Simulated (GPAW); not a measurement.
# BeCo (Pm-3m) in GPAW: convergence with plane-wave cutoff (eV)

Aim: find how far plane-wave cutoff (eV) must go before the results for BeCo settle, at r2SCAN. This setting moves, with any that are tied to it; all else stays.

Everything below comes from runs of GPAW 26.7.0. Logs are shortened: lines on timing, memory, paths and dates and some standing lists are left out, and cuts for length are marked. The log counts tension as positive stress, the text compression.

**1. Starting point**

It takes space group Pm-3m (No. 221, cubic). The conventional cell has a = 2.606 Å, b = 2.606 Å, c = 2.606 Å, α = 90.00°, β = 90.00°, γ = 90.00°. Co (site symmetry m-3m) is surrounded by 8 Be at 2.26 Å. Be (site symmetry m-3m) has 8 Co at 2.26 Å as nearest neighbours.

**2. With plane-wave cutoff (eV) 300**

Input file run.py:

```python
from ase import Atoms
from ase.dft.bandgap import bandgap
from ase.io import write
from ase.units import GPa
from gpaw import GPAW, PW

atoms = Atoms(['Co', 'Be'],
              cell=[[2.606, 0.0, 0.0],
                    [0.0, 2.606, 0.0],
                    [0.0, 0.0, 2.606]],
              scaled_positions=[[0.5, 0.5, 0.5],
                                [0.0, 0.0, 0.0]],
              pbc=True)
atoms.set_initial_magnetic_moments([2.0, 0.0])

calc = GPAW(mode=PW(300),
            xc='MGGA_X_R2SCAN+MGGA_C_R2SCAN',
            kpts={'size': (10, 10, 10), 'gamma': True},
            occupations={'name': 'fermi-dirac', 'width': 0.05},
            nbands=15,
            convergence={'density': 1e-05, 'energy': 1e-05},
            maxiter=100,
            txt='gpaw.txt')
atoms.calc = calc
energy = atoms.get_potential_energy()
forces = atoms.get_forces()
stress = atoms.get_stress()
calc.write('gs.gpw')
write('result.traj', atoms)
print(f'Energy: {energy:.6f} eV')
print('Forces (eV/A):')
print(forces.round(4))
print('Stress (GPa):', (stress / GPa).round(3))
print('Moments:', calc.get_magnetic_moments().round(3))
print('Fermi level:', round(calc.get_fermi_level(), 4), 'eV')
print(f'Gap: {bandgap(calc)[0]:.4f} eV, direct: {bandgap(calc, direct=True)[0]:.4f} eV')
```

Potentials or basis: GPAW PAW data sets (gpaw-data 1.2.1), pw.

The run is started by

```console
> OMP_NUM_THREADS=1 python run.py
```

gpaw.txt:

```text
__  _  _
 | _ |_)|_||  |
 |__||  | ||/\| - 26.7.0

Input parameters:
  mode=PW(ecut=300.0),
  convergence={'density': 1e-05, 'energy': 1e-05},
  kpts=MonkhorstPack(size=(10, 10, 10), gamma=True),
  maxiter=100,
  nbands=15,
  occupations=Occupations(name='fermi-dirac', width=0.05),
  xc=XC(name='MGGA_X_R2SCAN+MGGA_C_R2SCAN')

Diagonalizing LCAO Hamiltonian
Converting LCAO to pw mode
   .-----.
  /|     |
 * |     |
 | .-Co--.
 |/     /
 Be----*

Atoms  # Å, Bohr magnetons
|   | symbol |        x |        y |        z |    initial magnetic moments |
|---|--------|----------|----------|----------|-----------------------------|
| 0 |     Co | 1.303000 | 1.303000 | 1.303000 | ( 0.0000,  0.0000,  2.0000) |
| 1 |     Be | 0.000000 | 0.000000 | 0.000000 | ( 0.0000,  0.0000,  0.0000) |

Unit cell  # Å
| periodic |        x |        y |        z |  lengths |    angles |
|----------|----------|----------|----------|----------|-----------|
|      yes | 2.606000 | 0.000000 | 0.000000 | 2.606000 | 90.000000 |
|      yes | 0.000000 | 2.606000 | 0.000000 | 2.606000 | 90.000000 |
|      yes | 0.000000 | 0.000000 | 2.606000 | 2.606000 | 90.000000 |

Number of symmetries: 48
Symmetry operations  # r_c * U_cc + t_c -> r_c
|    | kind |            matrix            |
|----|------|------------------------------|
|  0 |  E   |  1, 0, 0,  0, 1, 0,  0, 0, 1 |
|  1 |  σ   |  1, 0, 0,  0, 1, 0,  0, 0,-1 |
|  2 |  σ   |  1, 0, 0,  0, 0, 1,  0, 1, 0 |
|  3 |  C4  |  1, 0, 0,  0, 0, 1,  0,-1, 0 |
|  4 |  C4  |  1, 0, 0,  0, 0,-1,  0, 1, 0 |
|  5 |  σ   |  1, 0, 0,  0, 0,-1,  0,-1, 0 |
|  6 |  σ   |  1, 0, 0,  0,-1, 0,  0, 0, 1 |
|  7 |  C2  |  1, 0, 0,  0,-1, 0,  0, 0,-1 |
|  8 |  σ   |  0, 1, 0,  1, 0, 0,  0, 0, 1 |
|  9 |  C2  |  0, 1, 0,  1, 0, 0,  0, 0,-1 |
| 10 |  C3  |  0, 1, 0,  0, 0, 1,  1, 0, 0 |
| 11 |  S6  |  0, 1, 0,  0, 0, 1, -1, 0, 0 |
| 12 |  S6  |  0, 1, 0,  0, 0,-1,  1, 0, 0 |
| 13 |  C3  |  0, 1, 0,  0, 0,-1, -1, 0, 0 |
| 14 |  C4  |  0, 1, 0, -1, 0, 0,  0, 0, 1 |
| 15 |  S4  |  0, 1, 0, -1, 0, 0,  0, 0,-1 |
| 16 |  C3  |  0, 0, 1,  1, 0, 0,  0, 1, 0 |
| 17 |  S6  |  0, 0, 1,  1, 0, 0,  0,-1, 0 |
| 18 |  σ   |  0, 0, 1,  0, 1, 0,  1, 0, 0 |
| 19 |  C4  |  0, 0, 1,  0, 1, 0, -1, 0, 0 |
| 20 |  C2  |  0, 0, 1,  0,-1, 0,  1, 0, 0 |
| 21 |  S4  |  0, 0, 1,  0,-1, 0, -1, 0, 0 |
| 22 |  S6  |  0, 0, 1, -1, 0, 0,  0, 1, 0 |
| 23 |  C3  |  0, 0, 1, -1, 0, 0,  0,-1, 0 |
| 24 |  S6  |  0, 0,-1,  1, 0, 0,  0, 1, 0 |
| 25 |  C3  |  0, 0,-1,  1, 0, 0,  0,-1, 0 |
| 26 |  C4  |  0, 0,-1,  0, 1, 0,  1, 0, 0 |
| 27 |  σ   |  0, 0,-1,  0, 1, 0, -1, 0, 0 |
| 28 |  S4  |  0, 0,-1,  0,-1, 0,  1, 0, 0 |
| 29 |  C2  |  0, 0,-1,  0,-1, 0, -1, 0, 0 |
| 30 |  C3  |  0, 0,-1, -1, 0, 0,  0, 1, 0 |
| 31 |  S6  |  0, 0,-1, -1, 0, 0,  0,-1, 0 |
| 32 |  C4  |  0,-1, 0,  1, 0, 0,  0, 0, 1 |
| 33 |  S4  |  0,-1, 0,  1, 0, 0,  0, 0,-1 |
| 34 |  S6  |  0,-1, 0,  0, 0, 1,  1, 0, 0 |
| 35 |  C3  |  0,-1, 0,  0, 0, 1, -1, 0, 0 |
| 36 |  C3  |  0,-1, 0,  0, 0,-1,  1, 0, 0 |
| 37 |  S6  |  0,-1, 0,  0, 0,-1, -1, 0, 0 |
| 38 |  σ   |  0,-1, 0, -1, 0, 0,  0, 0, 1 |
| 39 |  C2  |  0,-1, 0, -1, 0, 0,  0, 0,-1 |
| 40 |  σ   | -1, 0, 0,  0, 1, 0,  0, 0, 1 |
| 41 |  C2  | -1, 0, 0,  0, 1, 0,  0, 0,-1 |
| 42 |  C2  | -1, 0, 0,  0, 0, 1,  0, 1, 0 |
[... 93 lines left out ...]
    |------|--------|-------------|----------|
    |   2s |  2.000 |      -5.610 |    0.794 |
    |   2p |  0.000 |      -2.018 |    0.794 |
    |    s |        |      21.602 |    0.794 |

    Using partial waves for Be as LCAO basis

Reference energy: -38300.894879  # eV

eigensolver:
  PPCG
  Converge bands: occupied
  niter=2

density mixing:
  MSR1-Mixer
  Pratt-step length: 0.05
  Maximum mixing coefficient: 0.75
  Old densities: 10
  SVD Regularization: 0.005
  Good broyden scale: 1.0
  Trust region scale: 1.0
  Backstep threshold: 4.0
  History deletion threshold: 6.0
  Fourier metric: weight=20.0, sigma=0.015

occupation numbers:
  Fermi-Dirac:
    width: 0.0500  # eV

poisson solver:
  ecut: 2400.0  # eV

xc functional:
  name: MGGA_X_R2SCAN+MGGA_C_R2SCAN with 2 nearest neighbor stencil

convergence criteria:
- Maximum integral of absolute [dens]ity change: 1e-05 electrons / valence electron
- Maximum [total energy] change in last 3 cyles: 1e-05 eV / valence electron
- Maximum integral of absolute [eigenst]ate change: 4e-08 eV^2 / valence electron
maximum number of iterations: 100

SCF iterations
|iter     | |      energy | eigst |  dens |  magmom |
|---------|-|-------------|-------|-------|---------|
|iter:   1| |  -16.910174 | +0.13 |       |  +2.0047|
|iter:   2| |  -17.545972 | -1.25 | -0.99 |  +1.9712|
|iter:   3| |  -17.675611 | -2.40 | -1.03 |  +1.6446|
|iter:   4| |  -17.811801 | -2.62 | -1.19 |  +1.1657|
|iter:   5| |  -17.770613 | -2.30 | -1.38 |  +0.2942|
|iter:   6| |  -17.853098 | -2.52 | -1.34 |  +0.8273|
|iter:   7| |  -17.868080 | -3.63 | -1.74 |  +0.7110|
|iter:   8| |  -17.871075 | -4.20 | -2.24 |  +0.6177|
|iter:   9| |  -17.871738 | -4.96 | -2.56 |  +0.5796|
|iter:  10| |  -17.871808 | -5.50 | -3.06 |  +0.5709|
|iter:  11| |  -17.871813c| -6.54 | -3.63 |  +0.5746|
|iter:  12| |  -17.871810c| -7.62c| -3.83 |  +0.5777|
|iter:  13| |  -17.871810c| -8.12c| -4.58 |  +0.5784|
|iter:  14| |  -17.871810c| -7.86c| -4.81 |  +0.5781|
|iter:  15| |  -17.871811c| -8.23c| -5.10c|  +0.5779|

Converged in 15 steps
Energy contributions relative to reference atoms: (reference = -38300.894879)

Energy contributions:
  Kinetic:          13.979001
  Coulomb:         -10.783690
  Zero:              0.467427
  External:          0.000000
  Xc:              -21.527686
  Entropy:          -0.013725
  Spinorbit:         0.000000
  ----------------------------
  Free energy:     -17.878673
  Extrapolated:    -17.871811

dipole moment: (-2.751311, -2.751311, -2.751311)  # |e|*Ang

Total magnetic moment: (0.000000, 0.000000, 0.577928)

Local magnetic moments
|        x |        y |         z |
|----------|----------|-----------|
| 0.000000 | 0.000000 |  0.645729 |  # Co   0
| 0.000000 | 0.000000 | -0.019194 |  # Be   1

Fermi level: 9.197
Eigenvalues  # (at kpt = [0.000, 0.000, 0.000])
| band index |      eig [eV] | occ [0-1] |      eig [eV] | occ [0-1] |
|------------|---------------|-----------|---------------|-----------|
|          0 |        -1.060 |     1.000 |        -1.178 |     1.000 |
|          1 |         6.104 |     1.000 |         6.687 |     1.000 |
|          2 |         6.104 |     1.000 |         6.687 |     1.000 |
|          3 |         8.503 |     1.000 |         9.501 |     0.002 |
|          4 |         8.503 |     1.000 |         9.501 |     0.002 |
|          5 |         8.503 |     1.000 |         9.501 |     0.002 |
|          6 |        17.327 |     0.000 |        17.270 |     0.000 |
|          7 |        17.327 |     0.000 |        17.270 |     0.000 |
|          8 |        17.327 |     0.000 |        17.270 |     0.000 |
|          9 |        24.771 |     0.000 |        24.895 |     0.000 |
|         10 |        24.771 |     0.000 |        24.895 |     0.000 |
|         11 |        32.119 |     0.000 |        32.284 |     0.000 |
|        ... |               |           |               |           |
|         14 |        40.052 |     0.000 |        40.312 |     0.000 |

No gap
No difference between direct/indirect transitions

Forces  # eV/Ang
|        x |        y |        z |
|----------|----------|----------|
| -0.00000 |  0.00000 |  0.00000 |  # Co   0
| -0.00000 | -0.00000 | -0.00000 |  # Be   1

Stress tensor  # eV/Ang^3
|         x |         y |        z |
|-----------|-----------|----------|
|  0.041760 | -0.000000 | 0.000000 |
| -0.000000 |  0.041760 | 0.000000 |
|  0.000000 |  0.000000 | 0.041760 |

# Writing to gs.gpw (mode='')
```

stdout:

```text
Energy: -17.871811 eV
Forces (eV/A):
[[-0.  0.  0.]
 [-0. -0. -0.]]
Stress (GPa): [ 6.691  6.691  6.691  0.     0.    -0.   ]
Moments: [ 0.646 -0.019]
Fermi level: 9.1971 eV
Gap: 0.0000 eV, direct: 0.0000 eV
```

Wall time 41 s (1 thread of Arm Neoverse V1, shared host); peak memory 0.2 GiB.

What came out:

- Free energy: -17.8787 eV
- Pressure: -6.7 GPa
- Band gap on the k mesh: none (metal or under the smearing width)
- Net moment: 0.58 μB per cell
- Site moments: Co +0.65; Be -0.02 μB

**3. With plane-wave cutoff (eV) 350**

Changes to run.py since step 2:

```diff
@@ -15,3 +15,3 @@
 
-calc = GPAW(mode=PW(300),
+calc = GPAW(mode=PW(350),
             xc='MGGA_X_R2SCAN+MGGA_C_R2SCAN',
```

Potentials or basis: GPAW PAW data sets (gpaw-data 1.2.1), pw.

The run is started by

```console
> OMP_NUM_THREADS=1 python run.py
```

It took 39 s on 1 thread of Arm Neoverse V1, shared host; peak memory 0.2 GiB.

Results:

```yaml
Free_energy: -17.8971 eV
Pressure: -6.1 GPa
Band_gap_on_the_k_mesh: none (metal or under the smearing width)
Net_moment: 0.58 μB per cell
Site_moments: Co +0.65; Be -0.02 μB
```

**4. With plane-wave cutoff (eV) 400**

Changes to run.py since step 3:

```diff
@@ -15,3 +15,3 @@
 
-calc = GPAW(mode=PW(350),
+calc = GPAW(mode=PW(400),
             xc='MGGA_X_R2SCAN+MGGA_C_R2SCAN',
```

The run is started by

```console
> OMP_NUM_THREADS=1 python run.py
```

Wall time 53 s (1 thread of Arm Neoverse V1, shared host); peak memory 0.21 GiB.

Results:

| Quantity | Value |
| --- | --- |
| Free energy | -17.9830 eV |
| Pressure | -10.5 GPa |
| Band gap on the k mesh | none (metal or under the smearing width) |
| Net moment | 0.57 μB per cell |
| Site moments | Co +0.64; Be -0.02 μB |

**5. With plane-wave cutoff (eV) 500**

Changes to run.py since step 4:

```diff
@@ -15,3 +15,3 @@
 
-calc = GPAW(mode=PW(400),
+calc = GPAW(mode=PW(500),
             xc='MGGA_X_R2SCAN+MGGA_C_R2SCAN',
```

The run is started by

```console
> OMP_NUM_THREADS=1 python run.py
```

It took 54 s on 1 thread of Arm Neoverse V1, shared host; peak memory 0.21 GiB.

What came out:

- Free energy: -18.2156 eV
- Pressure: -9.8 GPa
- Band gap on the k mesh: none (metal or under the smearing width)
- Net moment: 0.58 μB per cell
- Site moments: Co +0.65; Be -0.02 μB

**6. With plane-wave cutoff (eV) 600**

Changes to run.py since step 5:

```diff
@@ -15,3 +15,3 @@
 
-calc = GPAW(mode=PW(500),
+calc = GPAW(mode=PW(600),
             xc='MGGA_X_R2SCAN+MGGA_C_R2SCAN',
```

Potentials or basis: GPAW PAW data sets (gpaw-data 1.2.1), pw.

The run is started by

```console
> OMP_NUM_THREADS=1 python run.py
```

Wall time 60 s (1 thread of Arm Neoverse V1, shared host); peak memory 0.22 GiB.

It converged, with:

```yaml
Free_energy: -18.2992 eV
Pressure: -5.8 GPa
Band_gap_on_the_k_mesh: none (metal or under the smearing width)
Net_moment: 0.58 μB per cell
Site_moments: Co +0.66; Be -0.02 μB
```

**7. With plane-wave cutoff (eV) 700**

Changes to run.py since step 6:

```diff
@@ -15,3 +15,3 @@
 
-calc = GPAW(mode=PW(600),
+calc = GPAW(mode=PW(700),
             xc='MGGA_X_R2SCAN+MGGA_C_R2SCAN',
```

The run is started by

```console
> OMP_NUM_THREADS=1 python run.py
```

Run time: 63 s. Hardware: 1 thread of Arm Neoverse V1, shared host; peak memory 0.23 GiB.

The run converged. Its results:

| Property | Result |
| --- | --- |
| Free energy | -18.3069 eV |
| Pressure | -5.0 GPa |
| Band gap on the k mesh | none (metal or under the smearing width) |
| Net moment | 0.58 μB per cell |
| Site moments | Co +0.66; Be -0.02 μB |

**8. With plane-wave cutoff (eV) 800**

Changes to run.py since step 7:

```diff
@@ -15,3 +15,3 @@
 
-calc = GPAW(mode=PW(700),
+calc = GPAW(mode=PW(800),
             xc='MGGA_X_R2SCAN+MGGA_C_R2SCAN',
```

The run is started by

```console
> OMP_NUM_THREADS=1 python run.py
```

It took 2.1 min on 1 thread of Arm Neoverse V1, shared host; peak memory 0.24 GiB.

The run converged. Its results:

```
Free energy            : -18.3101 eV
Pressure               : -5.1 GPa
Band gap on the k mesh : none (metal or under the smearing width)
Net moment             : 0.58 μB per cell
Site moments           : Co +0.66; Be -0.02 μB
```

**9. With plane-wave cutoff (eV) 1000**

Changes to run.py since step 8:

```diff
@@ -15,3 +15,3 @@
 
-calc = GPAW(mode=PW(800),
+calc = GPAW(mode=PW(1000),
             xc='MGGA_X_R2SCAN+MGGA_C_R2SCAN',
```

Potentials or basis: GPAW PAW data sets (gpaw-data 1.2.1), pw.

The run is started by

```console
> OMP_NUM_THREADS=1 python run.py
```

It took 1.8 min on 1 thread of Arm Neoverse V1, shared host; peak memory 0.26 GiB.

The run converged. Its results:

```
Free energy            : -18.3175 eV
Pressure               : -5.0 GPa
Band gap on the k mesh : none (metal or under the smearing width)
Net moment             : 0.58 μB per cell
Site moments           : Co +0.66; Be -0.02 μB
```

**10. With plane-wave cutoff (eV) 1200**

Changes to run.py since step 9:

```diff
@@ -15,3 +15,3 @@
 
-calc = GPAW(mode=PW(1000),
+calc = GPAW(mode=PW(1200),
             xc='MGGA_X_R2SCAN+MGGA_C_R2SCAN',
```

The run is started by

```console
> OMP_NUM_THREADS=1 python run.py
```

It took 3.4 min on 1 thread of Arm Neoverse V1, shared host; peak memory 0.28 GiB.

Results (log left out):

```
Free energy            : -18.3192 eV
Pressure               : -4.9 GPa
Band gap on the k mesh : none (metal or under the smearing width)
Net moment             : 0.58 μB per cell
Site moments           : Co +0.66; Be -0.02 μB
```

**11. The series at a glance**

| plane-wave cutoff (eV) | energy less the tightest run, at zero smearing (meV/atom) | pressure (GPa) | largest site moment (μB) | SCF cycles | CPU time (s) | peak memory (GiB) |
| --- | --- | --- | --- | --- | --- | --- |
| 300 | 220.22 | -6.69 | 0.65 | 15 | 41 | 0.2 |
| 350 | 211.02 | -6.10 | 0.65 | 14 | 39 | 0.2 |
| 400 | 168.02 | -10.50 | 0.64 | 15 | 53 | 0.21 |
| 500 | 51.82 | -9.85 | 0.65 | 14 | 54 | 0.21 |
| 600 | 10.00 | -5.75 | 0.66 | 14 | 60 | 0.22 |
| 700 | 6.13 | -4.98 | 0.66 | 14 | 63 | 0.23 |
| 800 | 4.56 | -5.13 | 0.66 | 14 | 130 | 0.24 |
| 1000 | 0.82 | -5.00 | 0.66 | 14 | 110 | 0.26 |
| 1200 | 0.00 | -4.87 | 0.66 | 14 | 210 | 0.28 |

Against the tightest run, the energy stays within 1 meV/atom from 1000 on; the largest site moment stays within 0.02 μB from 300 on. Not settled before the last step: the pressure (to 0.1 GPa). The tightest run that finished is the yardstick and may itself not be fully converged.

Caveats: the PAW data sets were made with another functional, which shifts forces and pressure a little.
